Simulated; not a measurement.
TlCu2S2 (Thalcusite):

```
CELL_PARAMETERS angstrom
-1.88855 1.88855 6.68955
1.88855 -1.88855 6.68955
1.88855 1.88855 -6.68955
ATOMIC_POSITIONS crystal
Tl 0.00000 0.00000 0.00000
Cu 0.25000 0.75000 0.50000
Cu 0.75000 0.25000 0.50000
S 0.64000 0.64000 0.00000
S 0.36000 0.36000 0.00000
```

```yaml
Program: an electronic-structure code
Task: relaxation of cell and atoms
Functional: LDA
Potentials_or_basis: built-in PAW
Cutoff: "420 eV (not typed: the program's choice for these potentials)"
k_mesh: 7 × 7 × 7
Occupations: fermi-dirac, width 0.05 eV
Spin: no spin polarisation
```

At the start: volume 19.09 Å³/atom.

Where does the relaxation end?

It ends after 6 steps and the volume is 17.58 Å³/atom (-7.9 %); space group I4/mmm (No. 139, to 0.05 Å).

The path:
| step | energy change (eV) | largest force (eV/Å) | volume (Å³) |
| --- | --- | --- | --- |
| 1 | 0.0000 | 1.1471 | 95.44 |
| 2 | -0.2162 | 0.6640 | 90.30 |
| 3 | -0.2735 | 0.1753 | 87.17 |
| 4 | -0.2775 | 0.0099 | 88.03 |
| 5 | -0.2776 | 0.0011 | 87.91 |
| 6 | -0.2754 | 0.0015 | 87.91 |

Final structure:
```
Tl Cu S
1.0
    -1.81982    1.81982    6.63585
     1.81982   -1.81982    6.63585
     1.81982    1.81982   -6.63585
Tl Cu S
1 2 2
Direct
  0.00000 0.00000 0.00000
  0.25000 0.75000 0.50000
  0.75000 0.25000 0.50000
  0.64468 0.64468 0.00000
  0.35532 0.35532 0.00000
```

Caveat: the plane-wave basis is chosen anew once the cell has moved, so the energies of steps on either side of that aren't comparable; the run has no spin polarisation; the PAW data sets come from PBE, with cores solved anew for the run's functional, which leaves a small shift of forces and pressure.

The LDA cell relaxation behind this (5 atoms in its input) took 37 s of wall time on 2 threads of Arm Neoverse V1, with a peak memory of 0.45 GiB. Launch command: `dft run input.yaml --threads 2 --pin off --max-ram 5632MiB --backend cpu --events-out ev --progress --plain --runs-dir out`. The host was shared, and the program was a development build.
